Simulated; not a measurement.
# YBi$_{2}$IO$_{4}$: input, output and frames of a trajectory

Theory: DFT PBE+D3(BJ), scalar-relativistic, plane waves, PAW. The runs took a 420 eV cutoff, a shifted (0.5, 0.5, 0.5 steps) 2×2×2 mesh and Fermi–Dirac smearing (0.069 eV). The mesh is coarse. Spin–orbit coupling is left out, which can shift energies with elements as heavy as these. No spin polarisation.

16 atoms, starting at 1.02 times the perfect crystal's volume (space group P4/mmm, the cell as given, not relaxed at this level); Langevin thermostat at 800 K (friction 0.05 fs⁻¹), fixed cell; 30 steps of 8 fs. The run is short and not equilibrated. The time step is too long for these atoms, so the motion is inaccurate.

The run converged.

Command:
```bash
dft run input.yaml --threads 4 --pin off --max-ram 5120MiB --backend cpu --events-out ev --progress --plain --runs-dir out
```

Input:
```yaml
crystal:
  lattice:
    - [3.9235133351, -3.9235133351, 0.0]
    - [3.9235133351, 3.9235133351, 0.0]
    - [0.0, 0.0, 9.6152601217]
  atoms:
    - { symbol: "Y", position: [0.0, 0.0, 0.0] }
    - { symbol: "Y", position: [0.5, 0.5, 0.0] }
    - { symbol: Bi, position: [0.0, 0.5, 0.7414] }
    - { symbol: Bi, position: [0.5, 0.0, 0.7414] }
    - { symbol: Bi, position: [0.0, 0.5, 0.2586] }
    - { symbol: Bi, position: [0.5, 0.0, 0.2586] }
    - { symbol: I, position: [0.0, 0.0, 0.5] }
    - { symbol: I, position: [0.5, 0.5, 0.5] }
    - { symbol: O, position: [0.25, 0.25, 0.858] }
    - { symbol: O, position: [0.75, 0.75, 0.858] }
    - { symbol: O, position: [0.75, 0.25, 0.858] }
    - { symbol: O, position: [0.25, 0.75, 0.858] }
    - { symbol: O, position: [0.25, 0.25, 0.142] }
    - { symbol: O, position: [0.75, 0.75, 0.142] }
    - { symbol: O, position: [0.75, 0.25, 0.142] }
    - { symbol: O, position: [0.25, 0.75, 0.142] }
basis:
  ecutwfc: 420
kpoints:
  mp_grid: { grid: [2, 2, 2], shift: [0.5, 0.5, 0.5] }
hamiltonian:
  xc: pbe
  dispersion: d3bj
scf:
  occupations: { method: fermi_dirac, width: 0.0689 }
  lower_state_search: "off"
  convergence: { dr2_threshold: 1.0e-07 }
output:
  forces: true
  stress: true
md:
  timestep: 8.0
  n_steps: 30
  ensemble: nvt_langevin
  temperature: 800.0
  initial_velocities: maxwell_boltzmann
  seed: 85606
  friction: 0.05
```

Output (its end):
```
...
md step    30: t =   240.00 fs T =   744.9 K  F+E_penalty+E_count = -76863.35229498 eV  E_kin = 1.540470 eV  P_inst = 0.5383 GPa (8 SCF iters, 5 dispersion substeps)
SCF converged after 8 iterations
Free energy (F): -76863.352295 eV
Harris-Foulkes:  -76863.352295 eV  (|F-HF|=2.79e-8)
Internal energy: -76863.352295 eV  (E = F + TS)
E sigma→0 (E₀):  -76863.352295 eV
Fermi energy:    10.579829 eV
--- Per-component energies (eV) ---
  E_band       = -1185.260613
  E_kinetic    = 3598.468514
  E_local      = -13365.529660  (includes V_loc(G=0)·N_el)
  E_nonlocal   = 2559.569799
  E_hartree    = 5196.071107
  E_xc         = -1805.786543
  E_vxc        = -1995.017114  (∫ρ·V_xc dr)
  E_paw        = -59202.955251  (= ΣΔE_a)
  E_vpaw       = -2374.912892  (= ΣTr[D̂ρ^β])
  E_aug_tail   = 0.017554  (compensation charges beyond the density's cutoff)
  E_ewald      = -13838.738437
  E_disp       = -4.469378  (pairwise vdW)
  E_smearing   = -0.000000  (= −TS)
  E_closure    = -0.000000  (closes the sum)
  Σ components = -76863.352295   (vs F -76863.352295, Δ=0.00e0)
--- Forces (eV/Å), atoms counted from 1 ---
  atom   1  Y     -0.08815805     0.48674696    -1.21706243
  atom   2  Y      0.44149469    -0.57365824    -1.56506314
  atom   3  Bi    -0.35181866     0.63410432    -1.12643125
  atom   4  Bi     0.36546652    -0.72306793     0.35041469
  atom   5  Bi    -1.53668149     0.32807733     0.69757395
  atom   6  Bi     0.24346452    -0.74964549     0.75948154
  atom   7  I      0.44150352     0.15778403    -0.48781852
  atom   8  I      0.20989516    -0.12542903    -0.21997417
  atom   9  O     -0.26838287     0.92097592     0.31710110
  atom  10  O      0.14060910    -0.09080180     0.91843020
  atom  11  O     -0.06675435    -0.45339088     1.04020502
  atom  12  O     -0.40864251    -0.16377253     1.29698046
  atom  13  O      0.20888344    -0.04793190    -0.18885498
  atom  14  O     -0.59578364     0.27228622    -0.41134178
  atom  15  O      0.25409328     0.58930052    -0.17796519
  atom  16  O      1.01079615    -0.46138945     0.01435364
  max |Σ_I F_I| component: 1.88e-4 eV/Å
--- Stress (GPa, compression-positive) ---
        1.130506       0.030384      -1.194306
        0.030384       0.150259      -0.049372
       -1.194306      -0.049372      -1.333399
  P = ⅓ Tr σ = -0.0175 GPa (-0.175 kbar)
--- MD trajectory: 30 steps, t = 0.0 → 240.0 fs ---
  final state: T = 744.9 K   F+E_penalty+E_count = -76863.35229498 eV   E_kin = 1.540470 eV
```

Frames along the run (Å, eV/Å; dE is the potential energy from the first frame):

```xyz
16
Lattice="3.924 -3.924 0.000 3.924 3.924 0.000 0.000 0.000 9.615" Properties=species:S:1:pos:R:3:forces:R:3 pbc="T T T" time_fs=0.00 dE_eV=0.0000 T_K=750
Y     0.000    0.000    0.000    0.000    0.000    0.000
Y     3.924    0.000    0.000    0.000    0.000    0.000
Bi    1.962    1.962    7.129    0.000    0.000    0.107
Bi    1.962   -1.962    7.129    0.000    0.000    0.107
Bi    1.962    1.962    2.487    0.000    0.000   -0.107
Bi    1.962   -1.962    2.487    0.000    0.000   -0.107
I     0.000    0.000    4.808    0.000    0.000    0.000
I     3.924    0.000    4.808    0.000    0.000    0.000
O     1.962    0.000    8.250    0.000    0.000   -0.151
O     5.885    0.000    8.250    0.000    0.000   -0.151
O     3.924   -1.962    8.250    0.000    0.000   -0.151
O     3.924    1.962    8.250    0.000    0.000   -0.151
O     1.962    0.000    1.365    0.000    0.000    0.151
O     5.885    0.000    1.365    0.000    0.000    0.151
O     3.924   -1.962    1.365    0.000    0.000    0.151
O     3.924    1.962    1.365    0.000    0.000    0.151
16
Lattice="3.924 -3.924 0.000 3.924 3.924 0.000 0.000 0.000 9.615" Properties=species:S:1:pos:R:3:forces:R:3 pbc="T T T" time_fs=16.00 dE_eV=0.8405 T_K=656
Y     0.027   -0.048   -0.033    0.007    0.439    0.939
Y     3.923   -0.043   -0.019    0.430   -0.159    0.224
Bi    1.999    1.990    7.132   -0.528   -0.350   -0.245
Bi    1.932   -1.957    7.107    0.542   -0.148    0.464
Bi    1.972    1.944    2.496   -0.185    0.188   -0.028
Bi    1.962   -1.971    2.500    0.379    0.004    0.195
I    -0.033    0.012    4.807    0.061   -0.031    0.105
I     3.883    0.015    4.814    0.108   -0.026    0.227
O     1.827    0.022    8.152    1.564   -0.713    0.088
O     6.015   -0.076    8.234   -1.167    0.708    0.061
O     3.970   -2.108    8.374   -0.482    1.991   -1.278
O     3.946    1.994    8.296    0.169   -1.216   -0.396
O     2.153    0.091    1.318   -1.190   -0.014    0.206
O     5.990   -0.037    1.429   -0.923    0.323   -0.254
O     3.835   -1.888    1.376    0.933   -0.482    0.200
O     3.975    2.072    1.487    0.283   -0.512   -0.511
16
Lattice="3.924 -3.924 0.000 3.924 3.924 0.000 0.000 0.000 9.615" Properties=species:S:1:pos:R:3:forces:R:3 pbc="T T T" time_fs=40.00 dE_eV=0.8739 T_K=576
Y     0.049   -0.112   -0.095    0.057    1.256    0.718
Y     3.897   -0.075   -0.074    0.513   -0.157    0.278
Bi    2.013    2.046    7.111   -0.898   -0.424   -0.444
Bi    1.905   -1.986    7.068    1.173    0.004   -0.634
Bi    2.018    1.928    2.472   -0.243    0.467   -0.454
Bi    2.012   -1.943    2.497    0.674    0.062    1.031
I    -0.126    0.022    4.794    0.428    0.043    0.048
I     3.929    0.049    4.821   -0.100   -0.072    0.073
O     1.971   -0.015    8.020    0.266    0.034    0.592
O     5.862    0.069    8.324    0.313   -0.700   -0.343
O     3.957   -2.062    8.192   -0.031    0.604    0.157
O     3.970    1.968    8.186   -0.785   -0.058    0.672
O     2.064    0.104    1.129   -0.732    0.534    0.796
O     5.877    0.093    1.476    0.345   -1.320   -0.434
O     3.889   -1.864    1.440    0.958   -0.369   -0.683
O     4.110    2.066    1.501   -1.938    0.095   -1.372
16
Lattice="3.924 -3.924 0.000 3.924 3.924 0.000 0.000 0.000 9.615" Properties=species:S:1:pos:R:3:forces:R:3 pbc="T T T" time_fs=56.00 dE_eV=0.8457 T_K=698
Y     0.006   -0.150   -0.116    0.744    1.653    1.091
Y     3.925   -0.044   -0.060   -0.047    0.097    0.424
Bi    1.993    2.076    7.098   -0.754   -1.111   -0.019
Bi    1.903   -1.989    7.051    0.848    0.765    0.545
Bi    2.023    1.925    2.464   -0.041    0.313   -0.435
Bi    2.039   -1.907    2.478    0.038   -0.118   -0.265
I    -0.157    0.039    4.816    0.509    0.096    0.046
I     3.932    0.068    4.794   -0.133   -0.133    0.145
O     2.026   -0.032    8.197   -0.491   -0.167   -1.090
O     5.953    0.042    8.321   -0.791    0.044   -0.739
O     3.941   -1.958    8.131    0.093   -0.010    0.136
O     3.881    1.973    8.261    0.379   -0.560   -0.531
O     1.947    0.175    1.078    0.473   -0.157    1.509
O     5.892    0.060    1.496    0.538   -0.257   -0.301
O     3.999   -1.818    1.434   -0.702   -0.238   -0.329
O     4.063    2.038    1.389   -0.666   -0.217   -0.187
16
Lattice="3.924 -3.924 0.000 3.924 3.924 0.000 0.000 0.000 9.615" Properties=species:S:1:pos:R:3:forces:R:3 pbc="T T T" time_fs=72.00 dE_eV=1.0377 T_K=688
Y    -0.019   -0.090   -0.084    0.491    1.375    0.601
Y     3.929   -0.044   -0.032   -0.324    0.737   -0.484
Bi    1.990    2.095    7.106   -0.133   -1.336    0.076
Bi    1.912   -1.982    7.030    0.293    1.274    0.098
Bi    2.034    1.932    2.483   -0.241    0.526   -0.179
Bi    2.046   -1.858    2.420   -0.212   -0.486   -0.172
I    -0.179    0.025    4.830    0.504    0.121   -0.180
I     3.891    0.076    4.814   -0.079   -0.226   -0.040
O     1.900   -0.158    8.224    0.813    0.850   -0.475
O     5.989    0.111    8.135   -0.923   -0.683    0.659
O     3.952   -1.953    8.076    0.316    0.341    0.332
O     3.918    2.018    8.409   -0.670   -1.480   -1.559
O     1.871    0.169    1.183    0.791   -0.467    0.915
O     6.012   -0.056    1.410   -0.314    0.945   -0.173
O     3.969   -1.744    1.322   -0.603   -0.861    0.454
O     3.983    2.002    1.416    0.290   -0.629    0.129
16
Lattice="3.924 -3.924 0.000 3.924 3.924 0.000 0.000 0.000 9.615" Properties=species:S:1:pos:R:3:forces:R:3 pbc="T T T" time_fs=96.00 dE_eV=1.1353 T_K=880
Y    -0.038    0.054   -0.039    0.965   -0.475   -0.207
Y     3.935   -0.108   -0.055   -0.169    0.502    0.168
Bi    1.980    2.143    7.106    0.466   -1.306    0.105
Bi    1.923   -1.977    7.041   -0.282    0.054    0.043
Bi    2.062    1.942    2.504   -0.401    0.780    0.047
Bi    2.040   -1.860    2.385   -0.851   -0.818    1.296
I    -0.155   -0.006    4.767    0.353    0.069    0.017
I     3.783    0.054    4.898    0.100   -0.215   -0.178
O     1.913   -0.195    8.135   -0.132    0.907    0.600
O     5.907    0.062    8.326    0.213   -0.581   -1.007
O     3.960   -1.993    8.082    0.110   -0.033    0.643
O     3.914    1.699    8.314   -0.753    1.771   -0.820
O     1.869    0.085    1.356    0.235   -0.334   -0.343
O     6.034   -0.112    1.225   -1.018    0.044    1.246
O     3.866   -1.903    1.348    0.701   -0.267   -0.733
O     3.951    1.841    1.523    0.464   -0.098   -0.878
16
Lattice="3.924 -3.924 0.000 3.924 3.924 0.000 0.000 0.000 9.615" Properties=species:S:1:pos:R:3:forces:R:3 pbc="T T T" time_fs=112.00 dE_eV=1.1543 T_K=464
Y    -0.041    0.104    0.010    0.509   -1.151   -0.283
Y     3.933   -0.122   -0.096   -0.315    1.047   -0.039
Bi    1.958    2.144    7.115    0.166   -1.421   -0.997
Bi    1.955   -1.969    7.039   -0.576   -0.336   -0.287
Bi    2.087    1.960    2.514    0.050    0.274   -0.773
Bi    2.047   -1.880    2.416   -0.858   -0.645    0.916
I    -0.107   -0.012    4.767    0.152   -0.030   -0.217
I     3.738    0.031    4.927    0.237   -0.099   -0.393
O     1.921   -0.192    8.078   -0.041    0.512    1.029
O     5.935    0.014    8.301   -0.787   -0.076   -0.275
O     3.946   -2.189    8.103    0.120    1.276    0.420
O     3.755    1.722    8.162    0.815    0.806    0.360
O     1.839    0.022    1.321    0.445    0.574    0.139
O     5.921   -0.048    1.285    0.226   -0.541    0.815
O     3.823   -1.875    1.271    0.834   -0.568   -0.089
O     4.030    1.784    1.439   -0.978    0.378   -0.327
16
Lattice="3.924 -3.924 0.000 3.924 3.924 0.000 0.000 0.000 9.615" Properties=species:S:1:pos:R:3:forces:R:3 pbc="T T T" time_fs=128.00 dE_eV=1.3150 T_K=534
Y    -0.053    0.128    0.010    0.687   -1.813   -0.005
Y     3.942   -0.119   -0.123   -0.643    1.066    0.392
Bi    1.949    2.121    7.149    0.055   -1.181   -1.041
Bi    1.954   -1.958    7.066   -0.808    0.269   -0.970
Bi    2.106    1.966    2.539   -0.291    0.085   -1.024
Bi    2.041   -1.902    2.443   -0.307   -0.418    0.012
I    -0.115   -0.014    4.748    0.130   -0.040   -0.162
I     3.753    0.042    4.921    0.207   -0.037   -0.357
O     1.925   -0.137    8.092    0.140    0.573    0.824
O     5.934    0.140    8.258   -1.196   -1.512    0.287
O     3.877   -2.216    8.113    1.033    2.032   -0.107
O     3.764    1.817    8.170    0.690    0.525    0.564
O     1.914   -0.072    1.291    0.253    1.069    0.217
O     5.890    0.035    1.355    0.054   -0.832    0.327
O     3.866   -1.937    1.143    0.509    0.124    1.249
O     3.965    1.882    1.450   -0.513    0.090   -0.204
16
Lattice="3.924 -3.924 0.000 3.924 3.924 0.000 0.000 0.000 9.615" Properties=species:S:1:pos:R:3:forces:R:3 pbc="T T T" time_fs=144.00 dE_eV=1.0653 T_K=722
Y    -0.098    0.119    0.013    0.731   -1.063    0.162
Y     3.892   -0.095   -0.148   -0.862    0.508    1.090
Bi    1.999    2.096    7.196   -0.577   -1.109   -1.734
Bi    1.963   -1.968    7.070   -0.647    0.925   -0.310
Bi    2.108    1.981    2.533   -1.287    0.000   -0.488
Bi    2.021   -1.900    2.462   -0.188   -0.298   -0.446
I    -0.097    0.007    4.754    0.121    0.048   -0.050
I     3.803    0.084    4.916    0.095   -0.165   -0.218
O     1.802   -0.008    8.141    0.589   -0.698    0.139
O     5.772    0.128    8.284    0.653   -0.859    0.028
O     3.905   -2.120    8.104   -0.393    1.333    0.330
O     3.795    1.811    8.203    0.802    1.003    0.553
O     1.951   -0.070    1.297   -0.181    0.648    0.229
O     5.802    0.040    1.392    0.313   -0.139    0.127
O     3.923   -1.937    1.180    0.009   -0.255    1.051
O     3.853    1.966    1.422    0.821    0.119   -0.463
16
Lattice="3.924 -3.924 0.000 3.924 3.924 0.000 0.000 0.000 9.615" Properties=species:S:1:pos:R:3:forces:R:3 pbc="T T T" time_fs=168.00 dE_eV=0.8989 T_K=740
Y    -0.080    0.085   -0.016    0.477   -0.070    0.646
Y     3.803   -0.067   -0.131    0.696    0.586    1.288
Bi    2.042    2.055    7.242   -0.577   -0.345   -2.398
Bi    1.970   -1.937    7.061   -0.032    0.373   -0.528
Bi    2.120    1.986    2.532   -0.881    0.064    0.233
Bi    1.982   -1.879    2.428    0.173   -0.378    0.209
I    -0.178    0.013    4.795    0.506    0.170    0.099
I     3.880    0.059    4.864   -0.017   -0.111    0.004
O     1.908    0.047    8.212   -0.035   -0.518    0.194
O     5.780    0.117    8.239    0.995   -0.264    0.451
O     3.973   -1.917    8.151   -1.091   -0.240    0.819
O     3.962    1.936    8.143   -0.094    0.617    1.118
O     1.929    0.147    1.347    0.121   -0.930   -0.355
O     5.765   -0.105    1.437    0.891    1.212   -0.624
O     3.960   -1.916    1.408   -1.195   -0.437   -0.632
O     3.967    1.992    1.348    0.063    0.271   -0.523
16
Lattice="3.924 -3.924 0.000 3.924 3.924 0.000 0.000 0.000 9.615" Properties=species:S:1:pos:R:3:forces:R:3 pbc="T T T" time_fs=184.00 dE_eV=0.9574 T_K=554
Y    -0.008    0.017    0.004   -0.241    0.597    0.162
Y     3.769    0.013   -0.023    1.816   -0.235    0.273
Bi    2.029    2.011    7.247   -0.099    0.027   -1.242
Bi    1.991   -1.933    7.077   -0.057    0.383   -0.361
Bi    2.146    1.984    2.547   -1.034    1.045   -0.376
Bi    1.972   -1.848    2.394    0.816   -0.955    1.549
I    -0.222    0.036    4.774    0.577    0.134    0.134
I     3.865    0.036    4.846    0.026    0.027   -0.087
O     1.942    0.039    8.354    0.032    0.007   -0.601
O     5.780    0.132    8.124    0.816   -1.011    0.744
O     3.952   -1.915    8.165   -0.466   -0.146    0.698
O     4.041    1.993    8.276   -1.233    0.413    0.084
O     1.949    0.166    1.376    0.022   -0.530   -0.146
O     5.929    0.024    1.341    0.028   -0.773    0.175
O     3.892   -1.964    1.449    0.425    0.557   -0.743
O     4.073    1.935    1.315   -1.429    0.460   -0.263
16
Lattice="3.924 -3.924 0.000 3.924 3.924 0.000 0.000 0.000 9.615" Properties=species:S:1:pos:R:3:forces:R:3 pbc="T T T" time_fs=200.00 dE_eV=1.2818 T_K=658
Y     0.009    0.033   -0.052   -0.962    0.384    0.556
Y     3.764    0.069    0.099    2.838   -0.772   -0.907
Bi    2.001    1.988    7.239   -0.340    0.120   -0.307
Bi    2.000   -1.889    7.062    0.031   -0.376    0.716
Bi    2.133    1.977    2.539   -1.069    1.275   -0.540
Bi    1.976   -1.806    2.380    0.756   -1.927    1.746
I    -0.243    0.025    4.771    0.509    0.085    0.153
I     3.839    0.032    4.809    0.136    0.019    0.023
O     1.952    0.059    8.524    0.190    0.108   -2.123
O     5.864    0.071    8.120    0.149   -0.659    0.265
O     3.856   -2.017    8.297    0.273    0.892   -0.715
O     4.035    1.971    8.219   -0.892    0.294   -0.073
O     2.045    0.061    1.378   -1.030    1.091    0.678
O     5.995    0.025    1.407   -0.501   -0.569    0.078
O     3.881   -1.920    1.360    0.877    0.132    0.182
O     4.041    2.013    1.282   -0.963   -0.098    0.268
16
Lattice="3.924 -3.924 0.000 3.924 3.924 0.000 0.000 0.000 9.615" Properties=species:S:1:pos:R:3:forces:R:3 pbc="T T T" time_fs=224.00 dE_eV=1.2890 T_K=696
Y    -0.017    0.080   -0.075   -0.563    0.117   -0.208
Y     3.824    0.094    0.174    1.488   -0.978   -1.503
Bi    1.976    1.920    7.197    0.093    0.641   -0.489
Bi    1.961   -1.847    7.034    0.470   -0.721    0.358
Bi    2.108    1.990    2.531   -1.738    1.184    1.083
Bi    1.975   -1.777    2.407    0.410   -1.942    1.095
I    -0.245   -0.011    4.869    0.472    0.197   -0.198
I     3.796    0.070    4.733    0.233   -0.217   -0.087
O     2.050   -0.047    8.407   -0.347    0.679   -0.366
O     5.871    0.044    8.034    0.330   -0.106    0.888
O     3.945   -1.943    8.202   -0.088   -0.162    0.154
O     4.072    2.037    8.176   -1.189   -0.123    0.451
O     1.897    0.109    1.455    0.012   -0.360   -0.936
O     5.874    0.000    1.517   -0.443    0.996   -0.918
O     3.930   -1.967    1.342   -0.614    0.681    0.349
O     3.738    2.037    1.210    1.475    0.114    0.327
16
Lattice="3.924 -3.924 0.000 3.924 3.924 0.000 0.000 0.000 9.615" Properties=species:S:1:pos:R:3:forces:R:3 pbc="T T T" time_fs=240.00 dE_eV=0.9243 T_K=745
Y    -0.051    0.075    0.006   -0.088    0.487   -1.217
Y     3.903    0.064    0.109    0.441   -0.574   -1.565
Bi    1.996    1.902    7.193   -0.352    0.634   -1.126
Bi    1.957   -1.858    7.000    0.365   -0.723    0.350
Bi    2.106    2.037    2.511   -1.537    0.328    0.698
Bi    1.955   -1.798    2.435    0.243   -0.750    0.759
I    -0.247   -0.007    4.906    0.442    0.158   -0.488
I     3.774    0.059    4.696    0.210   -0.125   -0.220
O     2.012   -0.089    8.308   -0.268    0.921    0.317
O     5.901    0.076    8.071    0.141   -0.091    0.918
O     3.946   -1.857    8.117   -0.067   -0.453    1.040
O     3.982    2.020    8.070   -0.409   -0.164    1.297
O     1.906    0.112    1.379    0.209   -0.048   -0.189
O     5.892    0.055    1.421   -0.596    0.272   -0.411
O     3.855   -1.944    1.388    0.254    0.589   -0.178
O     3.810    2.081    1.247    1.011   -0.461    0.014
```

Wall-clock times with 16 atoms in the input: PBE+D3(BJ) single point, 3.5 s; PBE+D3(BJ) dynamics run, 89 s. They ran on 4 threads (processor not recorded). This isn't a like-for-like benchmark. The program was a development build.
